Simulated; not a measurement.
# LiAlO2: an elastic constant from a strain scan

Computed with DFT LDA, scalar-relativistic, plane waves, PAW. Cutoff 420 eV, Γ-centred 9×9×9 k-points, Gaussian smearing of 0.05 eV. No spin polarisation. Energies are free energies at this smearing, counted from the undisturbed cell; pressure is positive in compression.

Zero of the scan (relaxed at this level; it needn't be the usual structure):

```
CELL_PARAMETERS angstrom
1.38618 0.80031 4.64849
-1.38618 0.80031 4.64849
0.00000 -1.60062 4.64849
ATOMIC_POSITIONS crystal
Li 0.00000 0.00000 0.00000
Al 0.50000 0.50000 0.50000
O 0.23936 0.23936 0.23936
O 0.76064 0.76064 0.76064
```

The cell is strained by ε times the Voigt pattern (0, 0, 0, 0, 0, 1) (xx, yy, zz, yz, xz, xy; engineering shear) with fractional coordinates fixed. The cell holds 4 atoms in V0 = 30.94 Å³. The stress column is τ = (1/V0) dE/dε, got from the stress tensor σ (compression positive) at each point as −det(1 + εP) σ : P(1 + εP)⁻¹, with P the pattern as a tensor.

```csv
ε,ΔE (meV/atom),τ (GPa)
-0.0175,1.304,-3.060
-0.0150,0.958,-2.622
-0.0125,0.670,-2.184
-0.0100,0.434,-1.747
-0.0050,0.112,-0.873
0.0000,0.000,0.000
0.0050,0.112,0.873
0.0100,0.434,1.747
0.0125,0.670,2.184
0.0150,0.958,2.622
0.0175,1.304,3.060
0.0200,?,?
```

Question: Which combination of elastic constants does this scan measure, and how large is it?

Answer: For small ε, τ = τ0 + Kε with K = pᵀCp, which for this pattern is C66 in the Cartesian frame shown. The parabola through τ at ε = -0.0050, 0 and 0.0050 has slope K = 175 GPa at zero. The energies per cell, E = NΔE, of the same two points give K = 2[E(ε₊)/ε₊ − E(ε₋)/ε₋]/[(ε₊ − ε₋)V0] = 185 GPa, in agreement. These are clamped-ion values.

Question: Predict the withheld row at ε = 0.0200 from the harmonic law, and compare.

Answer: ΔE = V0(τ0 ε + Kε²/2)/N = 1.686 meV/atom and τ = 3.49 GPa. The calculation gives 1.711 meV/atom and 3.50 GPa, a miss of 1.5 % of the harmonic energy, so the harmonic law still holds here.

Time and hardware: 7 of the runs behind this (LDA single point; inputs of 4 atoms) took 2.1 to 8.1 s of wall time each (median 8 s), on one thread (processor not recorded). The program was a development build.
